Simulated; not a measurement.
Runs of the program on ScF3. It takes space group Pm-3m (No. 221, cubic). Conventional cell: a = 4.012 Å, b = 4.012 Å, c = 4.012 Å, α = 90.00°, β = 90.00°, γ = 90.00°. Around Sc (site symmetry m-3m) lie 6 F at 2.01 Å. F (site symmetry 4/mmm) is surrounded by 2 Sc at 2.01 Å.

```tsv
level	gap on the mesh (eV)	pressure (GPa)
PBE0	(b)	(a)
PBEsol0	9.61	(c)
HSE03	8.56	1.7
B3LYP	8.98	3.2
```

Alike in all rows: task band structure; potentials or basis built-in PAW; no spin polarisation; cell as given; k mesh 4 × 4 × 4; cutoff (eV) 420; smearing fermi-dirac 0.05 eV.

Fill in the values left out.

(a) 1.6; (b) 9.67; (c) -0.7.

Caveats: the PAW data sets come from PBE, with cores solved anew for the run's functional, which leaves a small shift of forces and pressure; the thresholds are loose for stress.

Runs at the PBE level aren't shown here.

Time and hardware: 4 timed runs behind this (inputs of 4 atoms) took 4.7 to 7.5 min of wall time each, on 2 threads of Intel Xeon at 2.5 GHz (Skylake/Cascade Lake). The hosts were shared with other jobs. The program was a development build.
